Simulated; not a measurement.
# Y2In: strain energy, fitted

Y2In, P6_3/mmc, a = 5.327 Å, c = 6.653 Å. The structure is a COD entry; whether it is the stable form wasn't checked. The program: PBEsol, PAW, 420 eV, Γ-centred 12×12×6 mesh on 6 atoms, Gaussian smearing 0.10 eV; no spin polarisation. Series: shear of c along a, cell held, atoms relaxed; x is the strain in per cent (engineering shear). y is the free energy over the unstrained cell, V0 = 27.252 Å³/atom. Symmetry makes y even in x.

```
x (%) y (meV/atom)
  0.0          0.00
  1.5          0.69
  3.0          2.77
  4.5             ?
  6.0         11.03
  9.0         24.60
```

Fit y = c2 x² + c4 x⁴ to the other rows, turn c2 into a modulus, and predict the missing energy.

Least squares on the rows shown. y = 0.30848 x² − 5.8977×10⁻⁵ x⁴. In eV per unit strain² c2 is 3.085; this is the shear stiffness (E = ½ C V0 γ²): 2 × 3.085 × 160.2 / (27.252) = 36 GPa. At x = 4.5 the fit asked for gives 6.22 meV/atom. The run gave 6.22 meV/atom, the same to the digits shown.

Time and hardware: 6 of the runs behind this (inputs of 6 atoms) needed 23 to 59 s of wall time each (median 36 s), on one thread of AMD EPYC 9R45 (Zen 5) or Intel Xeon Platinum 8488C (Sapphire Rapids). The hosts were shared with other jobs. The program was a development build.
